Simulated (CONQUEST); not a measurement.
Crystal: NiO2.

```
CELL_PARAMETERS angstrom
2.79878 0.00000 0.00000
0.00000 4.61827 0.00000
0.00000 0.00000 4.84763
ATOMIC_POSITIONS crystal
Ni 0.00000 0.50000 0.00000
Ni 0.50000 0.50000 0.50000
O 0.00000 0.29396 0.66667
O 0.50000 0.29396 0.16667
O 0.00000 0.70604 0.33333
O 0.50000 0.70604 0.83333
```

The cell comes from a database or a generator and needn't be the stable form of this composition.

```yaml
Program: CONQUEST 1.3
Task: single point
Functional: PBE
Potentials_or_basis: PseudoDojo NC PBE, DZP, grid cutoff 150 Ha
k_mesh: 8 × 5 × 5
Occupations: fermi-dirac, width 0.05 eV
Spin: collinear spin, ferromagnetic start
Starting_moments: "[1.0, 1.0, 0.0, 0.0, 0.0, 0.0] μB"
```

On this cell: pressure 6.4 GPa; largest force 0.369 eV/Å; net moment 0.00 μB per cell; band gap on the k mesh 0.94 eV.

The same run follows on a disturbed copy (atoms moved at random, drawn with an rms of 0.05 Å):

```
CELL_PARAMETERS angstrom
2.79878 0.00000 0.00000
0.00000 4.61827 0.00000
0.00000 0.00000 4.84763
ATOMIC_POSITIONS crystal
Ni 0.01507 0.49286 0.01026
Ni 0.51507 0.49286 0.51026
O 0.01458 0.29194 0.66355
O 0.51458 0.29194 0.16355
O 0.49158 0.71194 0.84081
O 0.99158 0.71194 0.34081
```

Problem. What changes?

Solution. The energy moves by +24.8 meV/atom; pressure 4.9 GPa; largest force 1.761 eV/Å; net moment 0.00 μB per cell; band gap on the k mesh 0.87 eV.

Forces on the atoms (eV/Å):
```
Ni  -0.711  1.312 -0.936
Ni  -0.711  1.312 -0.936
O   -0.027 -0.782  0.883
O   -0.027 -0.782  0.883
O    0.726 -0.527  0.068
O    0.726 -0.527  0.068
```

Stress tensor (GPa, compression positive):
```
 8.18  3.72 -1.11
 3.72  1.88 -3.55
-1.11 -3.55  4.71
```

Caveats: an odd mesh through Γ misses points on the zone boundary, where band edges often lie; the basis of atomic orbitals isn't converged, which shifts pressures, moduli and gaps.

Of two timed runs behind this (PBE single point), the shorter took 3.6 min of wall time and the longer 3.8 min, on one thread of Intel Xeon Platinum 8488C (Sapphire Rapids). Launch command: `Conquest`. The hosts were shared with other jobs.
